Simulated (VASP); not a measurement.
Rb2Te:

```
CELL_PARAMETERS angstrom
0.00000 4.28110 4.28110
4.28110 0.00000 4.28110
4.28110 4.28110 0.00000
ATOMIC_POSITIONS crystal
Rb 0.25000 0.25000 0.25000
Rb 0.75000 0.75000 0.75000
Te 0.00000 0.00000 0.00000
```

The cell comes from a database or a generator and needn't be the stable form of this composition.

| Property | Result |
| --- | --- |
| Program | VASP 6.6.1 |
| Task | relaxation of cell and atoms |
| Functional | PBE |
| Dispersion | D3(BJ) |
| Potentials or basis | VASP PAW PBE potentials, release 64 (Rb_sv, Te) |
| Cutoff | 600 eV |
| k mesh | 6 × 6 × 6 |
| Occupations | gaussian, width 0.02 eV |
| Spin | no spin polarisation |

At the start: pressure -0.4 GPa; volume 52.31 Å³/atom.

Question: How do energy, volume and symmetry change on relaxing?

Answer: Over 3 steps the energy falls by 2.4 meV/atom and the volume is 50.58 Å³/atom (-3.3 %); space group Fm-3m (No. 225, to 0.05 Å).

Step by step:
| step | energy change (eV) | largest force (eV/Å) | pressure (GPa) | volume (Å³) |
| --- | --- | --- | --- | --- |
| 1 | 0.0000 | 0.0000 | -0.42 | 156.93 |
| 2 | -0.0059 | 0.0000 | -0.19 | 153.86 |
| 3 | -0.0073 | 0.0000 | -0.02 | 151.73 |

Final structure:
```xyz
3
Lattice="0.0000 4.2334 4.2334 4.2334 0.0000 4.2334 4.2334 4.2334 0.0000" Properties=species:S:1:pos:R:3 pbc="T T T"
Rb    2.1167    2.1167    2.1167
Rb    6.3500    6.3500    6.3500
Te    0.0000    0.0000    0.0000
```

The PBE+D3(BJ) cell relaxation behind this (3 atoms in its input) took 1.8 min of wall time on one MPI rank of Intel Xeon Platinum 8488C (Sapphire Rapids). The command was `mpirun -np 1 vasp_std > vasp.out`. The host was shared with other jobs, which can slow a run.
